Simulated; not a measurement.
# MnV: do energies and stresses tell the same story?

Level of theory: DFT r2SCAN, scalar-relativistic, plane waves, PAW.

Settings: cutoff 500 eV, Γ-centred mesh 14×14×14 on the computed 2-atom cell, Gaussian smearing of 0.10 eV; collinear spin from starting moments 2.93 -2.16 μB.

Relaxed cell: Pm-3m, a = 2.978 Å, b = 2.978 Å, c = 2.978 Å, α = 90.00°, β = 90.00°, γ = 90.00°, 2 atoms in the primitive cell. Whether it is the stable form of this composition wasn't checked.

Energies at zero smearing and pressures from the stress tensor, at volumes with shape and atoms relaxed:
| V (Å³/atom) | E − E(first) (meV/atom) | P (GPa) |
| --- | --- | --- |
| 12.411 | 0.00 | 6.09 |
| 12.807 | -10.84 | 2.83 |
| 13.203 | -14.25 | 0.00 |
| 13.599 | -11.24 | -2.42 |
| 13.995 | -2.70 | -4.56 |

Question: Check P = −dE/dV between neighbouring volumes, and get the bulk modulus from the pressures alone.

Answer: With 1 eV/Å³ = 160.2 GPa:
| middle V (Å³/atom) | −ΔE/ΔV (GPa) | mean P (GPa) |
| --- | --- | --- |
| 12.609 | 4.385 | 4.460 |
| 13.005 | 1.380 | 1.415 |
| 13.401 | -1.219 | -1.208 |
| 13.797 | -3.455 | -3.491 |

The two differ by 0.07 GPa at most. The mean of two end pressures misses the average over a step by about ΔV² P″/12, up to 0.04 GPa here; with that taken off 0.05 GPa remains. The stress is the derivative of the free energy, not of the energy at zero smearing, and with free energies 0.01 GPa remains. The largest site moment goes from 2.27 to 2.95 μB along the series, which bends P(V). Around V = 13.203 Å³/atom, the two neighbours give B = −V ΔP/ΔV = 13.203 × 5.24 / 0.792 = 87.4 GPa, against B0 = 86.3 GPa from the Birch–Murnaghan fit of the energies.

The state reached may not be the lowest one.

Only this magnetic start was tried.

Cost: 6 runs of about 3.6 core-minutes in all, on Arm Neoverse V2 (shared hosts).